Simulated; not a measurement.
**CuSe2: gradients and densities at the nuclei**

What field gradients would nuclear probes meet in CuSe2? The gradients are computed first, then checked by further runs. The cell is a computed entry of the Materials Project. Planned: a single point, then r2SCAN.

Computed with an electronic-structure code (DFT, PBE, plane-wave PAW, default files, scalar-relativistic, as far as a step names no other, unless a step's input says otherwise).

1 further run of the same task is left out (it didn't finish).

## Step 1: Starting point

Symmetry: Pa-3, No. 205, cubic system. Conventional cell: a = 6.134 Å, b = 6.134 Å, c = 6.134 Å, α = 90.00°, β = 90.00°, γ = 90.00°. Cu (site symmetry -3) has 6 Se at 2.58 Å as nearest neighbours. Around Se (site symmetry 3) lie 1 Se at 2.33 Å and 3 Cu at 2.58 Å.

As a file:

```cif
data_structure
_symmetry_space_group_name_H-M 'P 1'
_symmetry_Int_Tables_number 1
_cell_length_a 6.1343
_cell_length_b 6.1343
_cell_length_c 6.1343
_cell_angle_alpha 90.000
_cell_angle_beta 90.000
_cell_angle_gamma 90.000
_cell_volume 230.83
loop_
_atom_site_label
_atom_site_type_symbol
_atom_site_fract_x
_atom_site_fract_y
_atom_site_fract_z
_atom_site_occupancy
Cu1 Cu 0.00000 0.00000 0.00000 1
Cu2 Cu 0.50000 0.00000 0.50000 1
Cu3 Cu 0.50000 0.50000 0.00000 1
Cu4 Cu 0.00000 0.50000 0.50000 1
Se1 Se 0.39031 0.39031 0.39031 1
Se2 Se 0.10969 0.60969 0.89031 1
Se3 Se 0.89031 0.10969 0.60969 1
Se4 Se 0.60969 0.89031 0.10969 1
Se5 Se 0.60969 0.60969 0.60969 1
Se6 Se 0.89031 0.39031 0.10969 1
Se7 Se 0.10969 0.89031 0.39031 1
Se8 Se 0.39031 0.10969 0.89031 1
```

## Step 2: Gradients at the starting positions

input.yaml reads:

```yaml
crystal:
  lattice:
    - [6.1343199168, 0.0, 0.0]
    - [0.0, 6.1343199168, 0.0]
    - [0.0, 0.0, 6.1343199168]
  atoms:
    - { symbol: Cu, position: [0.0, 0.0, 0.0] }
    - { symbol: Cu, position: [0.5, 0.0, 0.5] }
    - { symbol: Cu, position: [0.5, 0.5, 0.0] }
    - { symbol: Cu, position: [0.0, 0.5, 0.5] }
    - { symbol: Se, position: [0.39030787, 0.39030787, 0.39030787] }
    - { symbol: Se, position: [0.10969213, 0.60969213, 0.89030787] }
    - { symbol: Se, position: [0.89030787, 0.10969213, 0.60969213] }
    - { symbol: Se, position: [0.60969213, 0.89030787, 0.10969213] }
    - { symbol: Se, position: [0.60969213, 0.60969213, 0.60969213] }
    - { symbol: Se, position: [0.89030787, 0.39030787, 0.10969213] }
    - { symbol: Se, position: [0.10969213, 0.89030787, 0.39030787] }
    - { symbol: Se, position: [0.39030787, 0.10969213, 0.89030787] }
kpoints:
  mp_grid: { grid: [5, 5, 5] }
scf:
  occupations: { method: fermi_dirac, width: 0.05 }
hamiltonian:
  xc: pbe
  pseudopotentials: { kind: paw }
output:
  forces: true
  stress: true
  populations: true
  efg: { quadrupole_moments_barn: { Cu: -0.22 }, contact_densities: true }
```

Command:

```
$ dft run input.yaml --threads 1 --pin off --max-ram 2560MiB --backend cpu --events-out ev --progress --plain --runs-dir out
```

The log of the run:

```text
Warning: RAYON_NUM_THREADS=1 ignored (pool sized by the plan → 1); use --threads N
Engine: dft, aarch64-unknown-linux-gnu
Pseudopotentials: kind: paw
Pseudopotential: Cu, paw, valence charge 19, recommended cutoff 420 eV (normal), Cu.paw
Pseudopotential: Se, paw, valence charge 16, recommended cutoff 420 eV (normal), Se.paw
Functional definition: PBE
  parameter kappa = 0.804
  parameter beta = 0.06672455060314922
  exchange = pbe_x(kappa = kappa, mu = beta*pi^2/3)
  correlation = pbe_c(beta = beta)
Crystal: 12 atoms, lattice volume = 230.834 Å³
Basis set: ecut = 420 eV, 4553 PW (Γ), exchange–correlation on 90×90×90 points (8 copies of the dense FFT grid, shifted against one another)
Bands: 123, of which v1, the nominal top of the filled ones, is band 102 counted from 1 (101 counted from 0)
Symmetry: 24 space group operations
Space group: Pa-3 (ITA 205), of the structure as read, at distance tolerance 6.1e-5 Å
k-points: 11 of 125
Non-local potential: Cu, projectors of the file, l = 0: 3, l = 1: 2, l = 2: 3, l = 3: 1
Non-local potential: Se, projectors of the file, l = 0: 2, l = 1: 2, l = 2: 3, l = 3: 1
PAW form: soft (Blöchl's): semilocal exchange-correlation on the pseudo side does not see the compensation charge
PAW one-centre angular grid: Cu, 590 points (default); XC on 64 Gauss nodes
PAW one-centre angular grid: Se, 590 points (default); XC on 64 Gauss nodes
Initial density: superposition of atomic densities (neutral atoms: chi_scale 0, normalization atom), corrected by the library's trained network
Initial wavefunctions: pseudopotential atomic-orbital guess
Functional: x = pbe(κ = 0.804, μ = 0.2195149727645171), c = pbe(β = 0.06672455060314922)
SCF iter   1: F=—  HF=-70254.263426 eV  |F-HF|=—  |Δ(HF+E_count)|=         —  Δρ=1.40e-3  dr2=2.25e-3  ethr=1.77e-3  ⟨swp⟩=5.8  Hψ=4786  notcnv=0  defer=26
preconditioner: auto → LDOS  [insulator: Δε(μ)=0.152 eV  Ē_g=9.789 eV  σ=0.050 eV  W_gap=0.54  n_scr=80 (ndim 8)  ℏωp=23.4 eV  f_vac=0.011  D(μ)=5.33/eV (n_scr^D=26)  ε∞_Penn≈6.7  β→1.0]
SCF iter   2: F=—  HF=-70254.265145 eV  |F-HF|=—  |Δ(HF+E_count)|=   1.72e-3  Δρ=2.54e-4  dr2=7.30e-5  ethr=1.10e-6  ⟨swp⟩=2.8  Hψ=2748  notcnv=0  defer=69
SCF iter   3: F=—  HF=-70254.265135 eV  |F-HF|=—  |Δ(HF+E_count)|=   1.03e-5  Δρ=5.27e-4  dr2=3.92e-4  ethr=3.58e-8  ⟨swp⟩=2.0  Hψ=2324  notcnv=0  defer=69
SCF iter   4: F=—  HF=-70254.265058 eV  |F-HF|=—  |Δ(HF+E_count)|=   7.68e-5  Δρ=1.29e-4  dr2=3.33e-5  ethr=3.58e-8  ⟨swp⟩=2.0  Hψ=2306  notcnv=0  defer=69
SCF iter   5: F=—  HF=-70254.265056 eV  |F-HF|=—  |Δ(HF+E_count)|=   1.39e-6  Δρ=1.02e-4  dr2=1.53e-5  ethr=1.63e-8  ⟨swp⟩=1.3  Hψ=1194  notcnv=0  defer=69
SCF iter   6: F=—  HF=-70254.265053 eV  |F-HF|=—  |Δ(HF+E_count)|=   3.07e-6  Δρ=5.75e-6  dr2=8.27e-8  ethr=4.90e-11  ⟨swp⟩=8.3  Hψ=7424  notcnv=0
SCF iter   7: F=-70254.265053 eV  HF=-70254.265053 eV  |F-HF|=1.75e-9  |Δ(HF+E_count)|=   8.29e-8  Δρ=1.38e-6  dr2=1.79e-9  ethr=4.06e-11  ⟨swp⟩=5.0  Hψ=4841  notcnv=0
SCF 1 converged in 7 iterations: F = -70254.265053 eV  dr2 = 1.79e-9
SCF converged after 7 iterations
Free energy (F): -70254.265053 eV
Harris-Foulkes:  -70254.265053 eV  (|F-HF|=1.75e-9)
Internal energy: -70254.217428 eV  (E = F + TS)
E sigma→0 (E₀):  -70254.241240 eV
Entropy (-TS):   -0.047626 eV (-3.969 meV/atom)
Fermi energy:    10.962982 eV
--- Per-component energies (eV) ---
  E_band       = -4648.283434
  E_kinetic    = 2140.312940
  E_local      = -37557.564493  (includes V_loc(G=0)·N_el)
  E_nonlocal   = -3178.156286
  E_hartree    = 17641.119951
  E_xc         = -1186.595907
  E_vxc        = -1240.943152  (∫ρ·V_xc dr)
  E_paw        = -21962.778162  (= ΣΔE_a)
  E_vpaw       = -94.163944  (= ΣTr[D̂ρ^β])
  E_aug_tail   = -0.003917  (compensation charges beyond the density's cutoff)
  E_ewald      = -26150.551554
  E_smearing   = -0.047626  (= −TS)
  E_closure    = -0.000000  (closes the sum)
  Σ components = -70254.265053   (vs F -70254.265053, Δ=0.00e0)
--- Forces (eV/Å), atoms counted from 1 ---
  atom   1  Cu     0.00000000    -0.00000000     0.00000000
  atom   2  Cu     0.00000000    -0.00000000     0.00000000
  atom   3  Cu     0.00000000    -0.00000000     0.00000000
  atom   4  Cu     0.00000000    -0.00000000    -0.00000000
  atom   5  Se    -0.18656456    -0.18656456    -0.18656456
  atom   6  Se     0.18656456     0.18656456    -0.18656456
  atom   7  Se    -0.18656456     0.18656456     0.18656456
  atom   8  Se     0.18656456    -0.18656456     0.18656456
  atom   9  Se     0.18656456     0.18656456     0.18656456
  atom  10  Se    -0.18656456    -0.18656456     0.18656456
  atom  11  Se     0.18656456    -0.18656456    -0.18656456
  atom  12  Se    -0.18656456     0.18656456    -0.18656456
  max |Σ_I F_I| component: 1.67e-16 eV/Å
--- Stress (GPa, compression-positive) ---
        1.815032       0.000000       0.000000
        0.000000       1.815032       0.000000
        0.000000       0.000000       1.815032
  P = ⅓ Tr σ = 1.8150 GPa (18.150 kbar)
--- PAW observables at the nuclei: V_zz in 10²¹ V/m², potentials from the cell's mean, atoms counted from 1 ---
  atom   1  Cu V_zz =    +0.400792   η = 0.0000   by run symmetry: allowed   C_q = -2.1320 MHz
            electrostatic potential = -3756.685377 V   contact ρ = 147550.208822 e/Å³
  atom   2  Cu V_zz =    +0.400792   η = 0.0000   by run symmetry: allowed   C_q = -2.1320 MHz
            electrostatic potential = -3756.685377 V   contact ρ = 147550.208822 e/Å³
  atom   3  Cu V_zz =    +0.400792   η = 0.0000   by run symmetry: allowed   C_q = -2.1320 MHz
            electrostatic potential = -3756.685377 V   contact ρ = 147550.208822 e/Å³
  atom   4  Cu V_zz =    +0.400792   η = 0.0000   by run symmetry: allowed   C_q = -2.1320 MHz
            electrostatic potential = -3756.685377 V   contact ρ = 147550.208822 e/Å³
  atom   5  Se V_zz =   +34.486144   η = 0.0000   by run symmetry: allowed
            electrostatic potential = -4711.520482 V   contact ρ = 262894.974652 e/Å³
  atom   6  Se V_zz =   +34.486144   η = 0.0000   by run symmetry: allowed
            electrostatic potential = -4711.520482 V   contact ρ = 262894.974652 e/Å³
  atom   7  Se V_zz =   +34.486144   η = 0.0000   by run symmetry: allowed
            electrostatic potential = -4711.520482 V   contact ρ = 262894.974652 e/Å³
  atom   8  Se V_zz =   +34.486144   η = 0.0000   by run symmetry: allowed
            electrostatic potential = -4711.520482 V   contact ρ = 262894.974652 e/Å³
  atom   9  Se V_zz =   +34.486144   η = 0.0000   by run symmetry: allowed
            electrostatic potential = -4711.520482 V   contact ρ = 262894.974652 e/Å³
  atom  10  Se V_zz =   +34.486144   η = 0.0000   by run symmetry: allowed
            electrostatic potential = -4711.520482 V   contact ρ = 262894.974652 e/Å³
  atom  11  Se V_zz =   +34.486144   η = 0.0000   by run symmetry: allowed
            electrostatic potential = -4711.520482 V   contact ρ = 262894.974652 e/Å³
  atom  12  Se V_zz =   +34.486144   η = 0.0000   by run symmetry: allowed
            electrostatic potential = -4711.520482 V   contact ρ = 262894.974652 e/Å³
--- Band table (eV; the first three rows and the last of 11) ---
  k-point 0: bands = ["-101.4927", "-101.4927", "-101.4927", "-101.4927", "-58.8786", "-58.8786", "-58.8786", "-58.8786", "-58.8786", "-58.8786", "-58.8786", "-58.8786", "-58.8702", "-58.8702", "-58.8702", "-58.8702", "-37.4365", "-37.4365", "-37.4365", "-37.4360", "-37.3507", "-37.3507", "-37.3507", "-37.3502", "-37.3502", "-37.3498", "-37.3498", "-37.3498", "-37.3424", "-37.3417", "-37.3417", "-37.3417", "-37.3213", "-37.3213", "-37.3213", "-37.3213", "-37.3213", "-37.3211", "-37.3211", "-37.3211", "-37.1983", "-37.1983", "-37.1983", "-37.1980", "-37.1980", "-37.1980", "-37.1975", "-37.1975", "-37.1954", "-37.1954", "-37.1954", "-37.1950", "-37.1950", "-37.1948", "-37.1948", "-37.1948", "-4.7647", "-3.5566", "-3.5566", "-3.5566", "-1.1796", "-1.1796", "-1.1796", "-0.4970", "5.5260", "5.5260", "5.5260", "5.8708", "5.8708", "5.8708", "6.2393", "6.2575", "6.2575", "6.2575", "6.6443", "6.6443", "7.3133", "7.3133", "7.3133", "7.4393", "7.4393", "8.2673", "8.2673", "8.2673", "8.3550", "8.3550", "8.3550", "8.3993", "8.3993", "8.4241", "8.4241", "8.4241", "8.4417", "8.4417", "8.4417", "8.4754", "9.3083", "9.3083", "9.3083", "11.4365", "11.4365", "11.4365", "12.1288", "12.1288", "12.1670", "13.6482", "13.6482", "13.6482", "14.3082", "16.6949", "16.6949", "16.6949", "17.0162", "17.0162", "17.0162", "18.3747", "18.4135", "18.4135", "18.4135", "18.4340", "18.4340", "18.4340", "18.6403"]
  k-point 1: bands = ["-101.4927", "-101.4927", "-101.4927", "-101.4927", "-58.8786", "-58.8786", "-58.8786", "-58.8786", "-58.8786", "-58.8786", "-58.8786", "-58.8786", "-58.8702", "-58.8702", "-58.8702", "-58.8702", "-37.4365", "-37.4365", "-37.4365", "-37.4361", "-37.3507", "-37.3507", "-37.3507", "-37.3502", "-37.3502", "-37.3499", "-37.3499", "-37.3499", "-37.3424", "-37.3418", "-37.3417", "-37.3417", "-37.3213", "-37.3213", "-37.3213", "-37.3213", "-37.3213", "-37.3211", "-37.3211", "-37.3211", "-37.1983", "-37.1983", "-37.1983", "-37.1980", "-37.1980", "-37.1979", "-37.1976", "-37.1975", "-37.1954", "-37.1953", "-37.1953", "-37.1951", "-37.1950", "-37.1948", "-37.1948", "-37.1948", "-4.6726", "-3.7065", "-3.5455", "-3.5449", "-1.1603", "-1.1496", "-1.1375", "-0.5902", "5.1823", "5.2468", "5.3588", "5.6118", "5.7041", "5.8236", "6.2475", "6.3280", "6.6466", "6.7305", "6.7937", "7.2225", "7.2870", "7.3232", "7.3375", "7.4672", "7.5795", "7.9629", "7.9695", "8.3243", "8.3542", "8.3668", "8.4061", "8.4132", "8.4244", "8.4370", "8.4451", "8.4620", "8.4875", "8.5496", "8.6603", "8.7918", "9.3469", "9.4060", "9.4497", "11.1789", "11.3396", "11.3809", "11.5391", "12.0742", "12.5218", "13.0294", "13.4337", "13.4954", "14.8419", "16.0133", "16.2020", "16.8772", "16.8867", "16.9386", "17.2218", "17.6020", "17.6550", "18.1338", "18.3354", "18.6889", "18.7626", "18.7975", "18.9814"]
  k-point 2: bands = ["-101.4927", "-101.4927", "-101.4927", "-101.4927", "-58.8786", "-58.8786", "-58.8786", "-58.8786", "-58.8786", "-58.8786", "-58.8786", "-58.8786", "-58.8702", "-58.8702", "-58.8702", "-58.8702", "-37.4365", "-37.4365", "-37.4364", "-37.4362", "-37.3505", "-37.3505", "-37.3505", "-37.3504", "-37.3501", "-37.3500", "-37.3500", "-37.3500", "-37.3422", "-37.3420", "-37.3417", "-37.3417", "-37.3213", "-37.3213", "-37.3213", "-37.3213", "-37.3212", "-37.3212", "-37.3211", "-37.3211", "-37.1982", "-37.1982", "-37.1980", "-37.1980", "-37.1980", "-37.1978", "-37.1978", "-37.1976", "-37.1953", "-37.1953", "-37.1953", "-37.1952", "-37.1950", "-37.1949", "-37.1949", "-37.1949", "-4.4146", "-4.0519", "-3.5267", "-3.5261", "-1.1228", "-1.1127", "-1.0078", "-0.8017", "4.9452", "4.9936", "5.0172", "5.1802", "5.7028", "5.7137", "6.5834", "6.7799", "6.8574", "6.9227", "6.9964", "7.2744", "7.3765", "7.4256", "7.5516", "7.6178", "7.7092", "7.9488", "8.1055", "8.1830", "8.3335", "8.3486", "8.3754", "8.4203", "8.4235", "8.4554", "8.5042", "8.5646", "8.6341", "8.6616", "8.7015", "8.9247", "9.5981", "9.8684", "9.9458", "10.2677", "10.8418", "10.8805", "11.7396", "11.9038", "12.7695", "12.7767", "13.0195", "13.1042", "15.2076", "15.3964", "15.4296", "16.2937", "16.3595", "16.4351", "17.3934", "17.9165", "18.0428", "18.2435", "18.6999", "18.7829", "19.1018", "19.1493", "19.3760"]
  k-point 10: bands = ["-101.4927", "-101.4927", "-101.4927", "-101.4927", "-58.8786", "-58.8786", "-58.8786", "-58.8786", "-58.8786", "-58.8786", "-58.8786", "-58.8786", "-58.8702", "-58.8702", "-58.8702", "-58.8702", "-37.4364", "-37.4364", "-37.4364", "-37.4363", "-37.3507", "-37.3507", "-37.3506", "-37.3506", "-37.3499", "-37.3499", "-37.3499", "-37.3499", "-37.3419", "-37.3419", "-37.3419", "-37.3419", "-37.3213", "-37.3213", "-37.3213", "-37.3213", "-37.3211", "-37.3211", "-37.3211", "-37.3211", "-37.1980", "-37.1980", "-37.1980", "-37.1980", "-37.1979", "-37.1978", "-37.1978", "-37.1978", "-37.1954", "-37.1954", "-37.1954", "-37.1953", "-37.1949", "-37.1949", "-37.1949", "-37.1949", "-3.9378", "-3.7962", "-3.7934", "-3.7934", "-1.2342", "-1.2342", "-1.1849", "-1.1767", "4.9199", "5.1593", "5.1593", "5.2075", "6.0142", "6.0142", "6.1565", "6.6113", "6.8842", "6.8842", "7.0071", "7.0071", "8.0995", "8.1419", "8.1419", "8.2013", "8.2013", "8.2980", "8.2980", "8.3028", "8.3636", "8.3636", "8.3669", "8.4077", "8.5244", "8.5244", "8.5752", "8.7456", "8.7456", "8.9224", "8.9742", "8.9742", "9.1549", "9.6374", "9.6374", "9.7325", "10.4772", "10.4772", "10.6856", "10.6856", "12.9973", "13.0864", "13.2075", "13.2075", "14.6240", "15.0633", "15.0633", "15.1426", "16.5242", "16.5242", "16.5859", "17.2792", "17.8361", "17.8361", "18.1971", "18.1971", "18.7288", "18.7288", "19.0755"]
--- Löwdin populations: 12 sites ---
  site symbol       q [e]
     0     Cu     18.3375
     1     Cu     18.3375
     2     Cu     18.3375
     3     Cu     18.3375
     4     Se     16.2237
     5     Se     16.2237
     6     Se     16.2237
     7     Se     16.2237
     8     Se     16.2237
     9     Se     16.2237
    10     Se     16.2237
    11     Se     16.2237
  spilling = 0.004216 (of n_electrons = 204.000000)
```

It took 25 s on 1 thread of Arm Neoverse V2, shared host; peak memory 0.66 GiB.

State: no gap over 0.1 eV on the mesh, largest force 0.323 eV/Å, pressure 1.8 GPa.

The printed gradients, by site:

| site | atoms | first shell | V_zz (10²¹ V/m²) | η | C_Q (MHz) |
| --- | --- | --- | --- | --- | --- |
| Cu | 1, 2, 3, 4 | 6 Se at 2.58 Å | 0.40 | 0.00 | -2.13 (⁶³Cu) |
| Se | 5, 6, 7, 8, … | 1 Se at 2.33 Å, 3 Cu at 2.58 Å | 34.5 | 0.00 | – |

Conventions: |V_zz| ≥ |V_yy| ≥ |V_xx|, η = (V_xx − V_yy)/V_zz, C_Q = eQV_zz/h. Quadrupole moments are those of Pyykkö's year-2017 table. A dash under C_Q marks elements without a common quadrupolar isotope.

Direction of the V_zz axis (Cartesian unit vector):

```csv
site,atom,x,y,z
Cu,1,0.58,0.58,0.58
Se,5,0.58,0.58,0.58
```

(Part 1 of 2 ends here.)
